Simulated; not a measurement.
## NaF (Villiaumite): the effect of functional

NaF (Villiaumite):

```
Na F
1.0
     0.00000    2.28864    2.28864
     2.28864    0.00000    2.28864
     2.28864    2.28864    0.00000
Na F
1 1
Direct
  0.00000 0.00000 0.00000
  0.50000 0.50000 0.50000
```

The cell isn't the ideal one: volume scaled by 0.96.

Alike in all runs:

- Program: an electronic-structure code
- Task: single point
- Potentials or basis: all-electron LAPW, scalar-relativistic
- Cutoff: 269 eV (chosen from the basis error)
- Basis error allowed: 0.001 eV/atom
- k mesh: 10 × 10 × 10
- Occupations: fermi-dirac, width 0.05 eV
- Spin: no spin polarisation

Question: One run gave: gap on the mesh 7.34 eV; pressure 0.6 GPa. Which functional did it use?
A. PBEsol
B. r2SCAN
C. LDA

Answer: B.

```csv
functional,gap on the mesh (eV),pressure (GPa)
LDA,6.16,-2.7
PBEsol,6.37,1.8
r2SCAN,7.34,0.6
```

A k mesh can miss the band edges.

Runs at the PBE level aren't shown here.

Run times: 3 timed runs behind this (inputs of 2 atoms) took 4.3 to 6.1 s of wall time each, on one thread of Intel Xeon Platinum 8259CL (Skylake/Cascade Lake). The hosts were shared, and the program was a development build.
